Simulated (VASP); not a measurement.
Here is a VASP 6.6.1 calculation.

The input INCAR:

```
SYSTEM = AlRh
PREC = Accurate
ENCUT = 600
EDIFF = 1E-7
ISMEAR = 1
SIGMA = 0.1
LREAL = .False.
LASPH = .True.
NELM = 100
ALGO = Normal
ISIF = 3
LWAVE = .False.
LCHARG = .False.
METAGGA = R2SCAN
LMIXTAU = .True.
IVDW = 12
VDW_S6 = 1.0
VDW_S8 = 0.78981345
VDW_A1 = 0.49484001
VDW_A2 = 5.73083694
IBRION = 2
NSW = 40
EDIFFG = -0.01
```

File KPOINTS:

```
regular mesh
0
Gamma
  9 9 9
  0 0 0
```

File POSCAR:

```
AlRh
1.0
    2.9773224700      0.0000000000      0.0000000000
    0.0000000000      2.9773224700      0.0000000000
    0.0000000000      0.0000000000      2.9773224700
Rh Al
1 1
Direct
    0.5000000000      0.5000000000      0.5000000000
    0.0000000000      0.0000000000      0.0000000000
```

Potentials or basis: VASP PAW PBE potentials, release 64 (Rh_pv, Al).

Command:

```console
$ cat potpaw_PBE.64/Rh_pv/POTCAR potpaw_PBE.64/Al/POTCAR > POTCAR
$ mpirun -np 1 vasp_std > vasp.out
```

**Question.** Predict the relaxed volume.

**Answer.** 13.01 Å³/atom.

**Question.** Predict the space group after relaxing (to 0.05 Å).

**Answer.** Pm-3m (No. 221).

**Question.** What does it give for the band gap on the k mesh?

**Answer.** None (metal or under the smearing width).

Step by step:
```
step  energy change (eV)  largest force (eV/Å)  pressure (GPa)  volume (Å³)
   1              0.0000                0.0000           -3.07        26.39
   2              0.0057                0.0000            5.32        25.44
   3             -0.0037                0.0000            0.01        26.02
```

Caveat: the PAW data sets were made with another functional, which shifts forces and pressure a little; pairwise dispersion overbinds metals, which lowers pressure and volume.

The r2SCAN+D3(BJ) cell relaxation behind this (2 atoms in its input) needed 56 s (wall time) on one MPI rank of Intel Xeon Platinum 8488C (Sapphire Rapids). The host was shared, so the time is rough.
